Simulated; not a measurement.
# VO2 (P2_1/c): notebook, part 2 of 2

The steps go on from the part before.

**3. Single point, PBEsol+D4, collinear spin, ferromagnetic start, 9.66 Å³/atom (volume scaled by 0.94)**

File input.yaml:

```yaml
crystal:
  lattice:
    - [5.3255050921, 0.0, 0.0]
    - [0.0, 4.412992318, 0.0]
    - [-1.9952225465, 0.0, 4.9347916529]
  atoms:
    - { symbol: V, position: [0.249167, 0.004216, 0.245184], spin: 2.0 }
    - { symbol: V, position: [0.750833, 0.504216, 0.254816], spin: 2.0 }
    - { symbol: V, position: [0.750833, 0.995784, 0.754816], spin: 2.0 }
    - { symbol: V, position: [0.249167, 0.495784, 0.745184], spin: 2.0 }
    - { symbol: O, position: [0.400806, 0.298629, 0.10095] }
    - { symbol: O, position: [0.599194, 0.798629, 0.39905] }
    - { symbol: O, position: [0.599194, 0.701371, 0.89905] }
    - { symbol: O, position: [0.400806, 0.201371, 0.60095] }
    - { symbol: O, position: [0.100155, 0.798315, 0.90094] }
    - { symbol: O, position: [0.899845, 0.298315, 0.59906] }
    - { symbol: O, position: [0.899845, 0.201685, 0.09906] }
    - { symbol: O, position: [0.100155, 0.701685, 0.40094] }
hamiltonian:
  xc: pbesol
  pseudopotentials: { kind: paw }
  dispersion: d4
magnetization:
  spin_polarized: true
kpoints:
  mp_grid: { grid: [5, 6, 5] }
scf:
  occupations: { method: fermi_dirac, width: 0.05 }
output:
  forces: true
  stress: true
  eigenvalues: true
  write_density: true
  write_potential: true
  elf: true
  volumetric_format: npy
```

Potentials or basis: built-in PAW.

Command:

```console
$ dft run input.yaml --threads 2 --pin off --max-ram 5120MiB --backend cpu --events-out ev --progress --plain --runs-dir out
```

The log of the run:

```text
Warning: RAYON_NUM_THREADS=2 ignored (pool sized by the plan → 2); use --threads N
Engine: dft, aarch64-unknown-linux-gnu
[... 92 lines left out ...]
  k-point 2 ↑: bands = ["-54.5209", "-54.5140", "-54.5112", "-54.5082", "-28.5881", "-28.5769", "-28.5159", "-28.4964", "-28.4786", "-28.4782", "-28.4626", "-28.4608", "-28.3991", "-28.3990", "-28.3917", "-28.3912", "-8.3586", "-7.8887", "-7.2021", "-7.1684", "-7.0533", "-6.9625", "-6.9490", "-6.8338", "4.0698", "4.4108", "4.6077", "4.7467", "4.7682", "4.9210", "5.0476", "5.2571", "5.6135", "5.8329", "5.8506", "6.1615", "6.3471", "6.9075", "7.1569", "7.2349", "7.3842", "7.3895", "8.0188", "8.3519", "8.4438", "8.4712", "9.0291", "9.3990", "10.7383", "10.7778", "11.1875", "11.2773", "11.3824", "11.5005", "11.5499", "11.5756", "11.8578", "12.3398", "12.6214", "12.8685", "13.8594", "14.0065", "14.1334", "14.5028", "14.7585", "15.1767"]
  k-point 51 ↓: bands = ["-53.4330", "-53.4330", "-53.4157", "-53.4157", "-27.5808", "-27.5808", "-27.4822", "-27.4822", "-27.4404", "-27.4404", "-27.3587", "-27.3587", "-27.2985", "-27.2985", "-27.2682", "-27.2682", "-7.9209", "-7.9209", "-7.4589", "-7.4589", "-7.0376", "-7.0376", "-6.9568", "-6.9568", "4.1511", "4.1511", "4.4912", "4.4912", "5.0517", "5.0517", "5.3789", "5.3789", "6.0649", "6.0649", "6.6516", "6.6516", "7.0118", "7.0118", "7.5912", "7.5912", "7.6835", "7.6835", "7.8725", "7.8725", "8.4671", "8.4671", "8.8107", "8.8107", "11.8829", "11.8829", "12.0086", "12.0086", "12.2931", "12.2931", "12.6632", "12.6632", "13.2654", "13.2654", "13.3543", "13.3543", "14.4271", "14.4271", "15.4566", "15.4566", "15.7264", "15.7264"]
```

v_z.tsv:

```text
# z_ang	v_es[eV]	v_tot_up[eV]	v_tot_dn[eV]
# format = dft-planar-average/11
# xc	pbesol
# density_cutoff_ev	1680
# datasets	V=:simpson_from_first_knot:soft:shift=-654106	O=:simpson_from_first_knot:soft:shift=-234619
# lattice	5.325505092	0.000000000	0.000000000
# lattice	0.000000000	4.412992318	0.000000000
# lattice	-1.995222546	0.000000000	4.934791653
# sites	12
# site	23	0.837743482	0.018605176	1.209931957
# site	23	3.490150336	2.225101335	1.257463870
# site	23	2.492539063	4.394387142	3.724859696
# site	23	-0.159867791	2.187890983	3.677327783
# site	8	1.933076678	1.317847483	0.498167217
# site	8	2.394817141	3.524343642	1.969228609
# site	8	1.397205868	3.095144835	4.436624436
# site	8	0.935465405	0.888648676	2.965563044
# site	8	-1.264199839	3.522957962	4.445951192
# site	8	3.596871111	1.316461803	2.956236288
# site	8	4.594482384	0.890034356	0.488840461
# site	8	-0.266588565	3.096530515	1.978555365
0.000000	9.061600e0	-2.314655e0	-2.301817e0
0.147858	8.887068e0	-2.487075e0	-2.448093e0
0.295716	7.868157e0	-3.526752e0	-3.425290e0
0.443574	6.126746e0	-5.399991e0	-5.220226e0
0.591431	4.487973e0	-7.296649e0	-7.033081e0
0.739289	3.428600e0	-8.657936e0	-8.330347e0
[... 28 lines left out ...]
5.027167	7.868157e0	-3.526752e0	-3.425290e0
5.175025	8.887068e0	-2.487075e0	-2.448093e0
```

Wall time 42 s (2 threads of Arm Neoverse V2, shared host); peak memory 0.8 GiB.

Results:

* Free energy: -16037.7020 eV
* Pressure: -4.4 GPa
* Largest force: 0.417 eV/Å
* Band gap on the k mesh: none (metal or under the smearing width)
* Net moment: 4.00 μB per cell
* Absolute moment: 4.84 μB per cell
* Site moments: V +0.80; O -0.05 μB

Caveat: the pressure holds a Pulay correction of +0.9 GPa for the finite cutoff; semilocal functionals often make such compounds metallic where correlation or magnetic order opens a gap, which also shifts bond lengths; pairwise dispersion overbinds metals, which lowers pressure and volume; the PAW data sets come from PBE, with cores solved anew for the run's functional, which leaves a small shift of forces and pressure.

**4. Single point, PBEsol+D4, collinear spin, ferromagnetic start, 9.87 Å³/atom (volume scaled by 0.96)**

Edit input.yaml of step 3 so:

```diff
@@ -2,5 +2,5 @@
   lattice:
-    - [5.3255050921, 0.0, 0.0]
-    - [0.0, 4.412992318, 0.0]
-    - [-1.9952225465, 0.0, 4.9347916529]
+    - [5.3630098848, 0.0, 0.0]
+    - [0.0, 4.4440707526, 0.0]
+    - [-2.0092738725, 0.0, 4.9695448518]
   atoms:
@@ -32,5 +32 @@
   eigenvalues: true
-  write_density: true
-  write_potential: true
-  elf: true
-  volumetric_format: npy
```

Command:

```console
$ dft run input.yaml --threads 2 --pin off --max-ram 5120MiB --backend cpu --events-out ev --progress --plain --runs-dir out
```

Wall time 34 s (2 threads of Arm Neoverse V2, shared host); peak memory 0.81 GiB.

Results (log left out):

| Quantity | Value |
| --- | --- |
| Free energy | -16037.5941 eV |
| Pressure | -9.5 GPa |
| Largest force | 0.388 eV/Å |
| Band gap on the k mesh | none (metal or under the smearing width) |
| Net moment | 4.00 μB per cell |
| Absolute moment | 4.92 μB per cell |
| Site moments | V +0.81; O -0.05 μB |

Caveat: the pressure holds a Pulay correction of +0.9 GPa for the finite cutoff; semilocal functionals often make such compounds metallic where correlation or magnetic order opens a gap, which also shifts bond lengths; pairwise dispersion overbinds metals, which lowers pressure and volume; the PAW data sets come from PBE, with cores solved anew for the run's functional, which leaves a small shift of forces and pressure.

**5. Single point, PBEsol+D4, collinear spin, ferromagnetic start, 10.08 Å³/atom (volume scaled by 0.98)**

Edit input.yaml of step 4 so:

```diff
@@ -2,5 +2,5 @@
   lattice:
-    - [5.3630098848, 0.0, 0.0]
-    - [0.0, 4.4440707526, 0.0]
-    - [-2.0092738725, 0.0, 4.9695448518]
+    - [5.3999973286, 0.0, 0.0]
+    - [0.0, 4.474720485, 0.0]
+    - [-2.0231313716, 0.0, 5.003818658]
   atoms:
```

Command:

```console
$ dft run input.yaml --threads 2 --pin off --max-ram 5120MiB --backend cpu --events-out ev --progress --plain --runs-dir out
```

Wall time 39 s (2 threads of Arm Neoverse V2, shared host); peak memory 0.83 GiB.

The run converged. Its results:

| Quantity | Value |
| --- | --- |
| Free energy | -16037.4138 eV |
| Pressure | -13.9 GPa |
| Largest force | 0.361 eV/Å |
| Band gap on the k mesh | none (metal or under the smearing width) |
| Net moment | 4.00 μB per cell |
| Absolute moment | 4.99 μB per cell |
| Site moments | V +0.82; O -0.06 μB |

Caveat: the pressure holds a Pulay correction of +0.9 GPa for the finite cutoff; semilocal functionals often make such compounds metallic where correlation or magnetic order opens a gap, which also shifts bond lengths; pairwise dispersion overbinds metals, which lowers pressure and volume; the PAW data sets come from PBE, with cores solved anew for the run's functional, which leaves a small shift of forces and pressure.

**6. Single point, PBEsol+D4, collinear spin, ferromagnetic start, 10.28 Å³/atom**

Edit input.yaml of step 5 so:

```diff
@@ -2,5 +2,5 @@
   lattice:
-    - [5.3999973286, 0.0, 0.0]
-    - [0.0, 4.474720485, 0.0]
-    - [-2.0231313716, 0.0, 5.003818658]
+    - [5.4364849039, 0.0, 0.0]
+    - [0.0, 4.504956, 0.0]
+    - [-2.0368015928, 0.0, 5.0376292691]
   atoms:
```

Potentials or basis: built-in PAW.

Command:

```console
$ dft run input.yaml --threads 2 --pin off --max-ram 5120MiB --backend cpu --events-out ev --progress --plain --runs-dir out
```

Wall time 40 s (2 threads of Arm Neoverse V2, shared host); peak memory 0.84 GiB.

The run converged. Its results:

| Item | Value |
| --- | --- |
| Free energy | -16037.1684 eV |
| Pressure | -17.9 GPa |
| Largest force | 0.334 eV/Å |
| Band gap on the k mesh | none (metal or under the smearing width) |
| Net moment | 4.00 μB per cell |
| Absolute moment | 5.07 μB per cell |
| Site moments | V +0.84; O -0.06 μB |

Caveat: the pressure holds a Pulay correction of +0.9 GPa for the finite cutoff; semilocal functionals often make such compounds metallic where correlation or magnetic order opens a gap, which also shifts bond lengths; pairwise dispersion overbinds metals, which lowers pressure and volume; the PAW data sets come from PBE, with cores solved anew for the run's functional, which leaves a small shift of forces and pressure.

**7. Single point, PBEsol+D4, collinear spin, ferromagnetic start, 10.49 Å³/atom (volume scaled by 1.02)**

Edit input.yaml of step 6 so:

```diff
@@ -2,5 +2,5 @@
   lattice:
-    - [5.4364849039, 0.0, 0.0]
-    - [0.0, 4.504956, 0.0]
-    - [-2.0368015928, 0.0, 5.0376292691]
+    - [5.4724891644, 0.0, 0.0]
+    - [0.0, 4.5347910152, 0.0]
+    - [-2.0502907382, 0.0, 5.0709920246]
   atoms:
```

Command:

```console
$ dft run input.yaml --threads 2 --pin off --max-ram 5120MiB --backend cpu --events-out ev --progress --plain --runs-dir out
```

Run time: 41 s. Hardware: 2 threads of Arm Neoverse V2, shared host; peak memory 0.86 GiB.

The run converged. Its results:

- Free energy: -16036.8661 eV
- Pressure: -21.4 GPa
- Largest force: 0.309 eV/Å
- Band gap on the k mesh: none (metal or under the smearing width)
- Net moment: 4.00 μB per cell
- Absolute moment: 5.16 μB per cell
- Site moments: V +0.85; O -0.07 μB

Caveat: the pressure holds a Pulay correction of +0.8 GPa for the finite cutoff; semilocal functionals often make such compounds metallic where correlation or magnetic order opens a gap, which also shifts bond lengths; pairwise dispersion overbinds metals, which lowers pressure and volume; the PAW data sets come from PBE, with cores solved anew for the run's functional, which leaves a small shift of forces and pressure.

**8. Single point, PBEsol+D4, collinear spin, ferromagnetic start, 10.69 Å³/atom (volume scaled by 1.04)**

Edit input.yaml of step 7 so:

```diff
@@ -2,5 +2,5 @@
   lattice:
-    - [5.4724891644, 0.0, 0.0]
-    - [0.0, 4.5347910152, 0.0]
-    - [-2.0502907382, 0.0, 5.0709920246]
+    - [5.5080258041, 0.0, 0.0]
+    - [0.0, 4.5642385352, 0.0]
+    - [-2.0636046875, 0.0, 5.1039214669]
   atoms:
```

Command:

```console
$ dft run input.yaml --threads 2 --pin off --max-ram 5120MiB --backend cpu --events-out ev --progress --plain --runs-dir out
```

Run time: 41 s. Hardware: 2 threads of Arm Neoverse V2, shared host; peak memory 0.86 GiB.

Results (log left out):

| Item | Value |
| --- | --- |
| Free energy | -16036.5121 eV |
| Pressure | -24.5 GPa |
| Largest force | 0.340 eV/Å |
| Band gap on the k mesh | none (metal or under the smearing width) |
| Net moment | 4.00 μB per cell |
| Absolute moment | 5.24 μB per cell |
| Site moments | V +0.86; O -0.07 μB |

Caveat: the pressure holds a Pulay correction of +0.8 GPa for the finite cutoff; semilocal functionals often make such compounds metallic where correlation or magnetic order opens a gap, which also shifts bond lengths; pairwise dispersion overbinds metals, which lowers pressure and volume; the PAW data sets come from PBE, with cores solved anew for the run's functional, which leaves a small shift of forces and pressure.

**9. Single point, PBEsol+D4, collinear spin, ferromagnetic start, 10.90 Å³/atom (volume scaled by 1.06)**

Edit input.yaml of step 8 so:

```diff
@@ -2,5 +2,5 @@
   lattice:
-    - [5.5080258041, 0.0, 0.0]
-    - [0.0, 4.5642385352, 0.0]
-    - [-2.0636046875, 0.0, 5.1039214669]
+    - [5.5431097169, 0.0, 0.0]
+    - [0.0, 4.593310902, 0.0]
+    - [-2.0767490207, 0.0, 5.1364313974]
   atoms:
@@ -32 +32,5 @@
   eigenvalues: true
+  write_density: true
+  write_potential: true
+  elf: true
+  volumetric_format: npy
```

Potentials or basis: built-in PAW.

Command:

```console
$ dft run input.yaml --threads 2 --pin off --max-ram 5120MiB --backend cpu --events-out ev --progress --plain --runs-dir out
```

Run time: 49 s. Hardware: 2 threads of Arm Neoverse V2, shared host; peak memory 0.86 GiB.

The run converged. Its results:

```
Free energy            : -16036.1136 eV
Pressure               : -27.2 GPa
Largest force          : 0.369 eV/Å
Band gap on the k mesh : none (metal or under the smearing width)
Net moment             : 4.00 μB per cell
Absolute moment        : 5.33 μB per cell
Site moments           : V +0.87; O -0.08 μB
```

Caveat: the pressure holds a Pulay correction of +0.8 GPa for the finite cutoff; semilocal functionals often make such compounds metallic where correlation or magnetic order opens a gap, which also shifts bond lengths; pairwise dispersion overbinds metals, which lowers pressure and volume; the PAW data sets come from PBE, with cores solved anew for the run's functional, which leaves a small shift of forces and pressure.

**10. Equation of state, PBEsol+D4, collinear spin, ferromagnetic start**

No new run: the results of the series are fitted here.

Results:

* Equilibrium volume: 9.50 Å³/atom (rough: see the caveat)
* Bulk modulus at fixed shape and positions: 270 GPa (rough)

Energy against volume, from the lowest point:
```
volume (Å³/atom)  energy (meV/atom)
           9.665               0.00
           9.870               8.99
          10.076              24.02
          10.281              44.47
          10.487              69.67
          10.693              99.16
          10.898             132.37
```

Caveat: the minimum lies near or beyond the end of the volumes run; the cell was scaled at fixed shape and fractional positions, which overstates the stiffness of a crystal with free parameters, most of all of layers and chains.
